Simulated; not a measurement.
Space group I4/mmm (No. 139). a = 3.768 Å, b = 3.768 Å, c = 8.310 Å, α = 90.00°, β = 90.00°, γ = 90.00°
```tsv
atom	site	symmetry	x	y	z
Al	2b	4/mmm	0.5000	0.5000	0.0000
Al	4d	-4m2	0.0000	0.5000	0.2500
V	2a	4/mmm	0.0000	0.0000	0.0000
```

Equation of state of this Al$_{3}$V structure (not necessarily the ground state), with shape and atoms relaxed at each volume where symmetry leaves them free. It has no gap at any of these volumes. Computed with an electronic-structure code, DFT PBE, scalar-relativistic, plane waves, PAW.

Cutoff 420 eV; k points 16×16×16 on the computed 4-atom cell (Γ-centred); Gaussian smearing, width 0.10 eV; no spin polarisation.

```csv
V (Å³/atom),E − E(largest V) (meV/atom),P (GPa)
12.978,51.78,19.98
13.421,5.41,13.78
13.863,-25.09,8.46
14.306,-41.99,3.91
14.748,-47.22,0.00
15.191,-42.44,-3.36
15.633,-29.08,-6.23
16.223,0.00,-9.43
```

Problem. Fit a third-order Birch–Murnaghan equation to E(V).

Solution. V0 = 14.75 Å³/atom, B0 = 120 GPa, B0' = 4.1.

Cost: 8 runs of about 6.1 core-minutes in all, on Arm Neoverse V2 (shared hosts).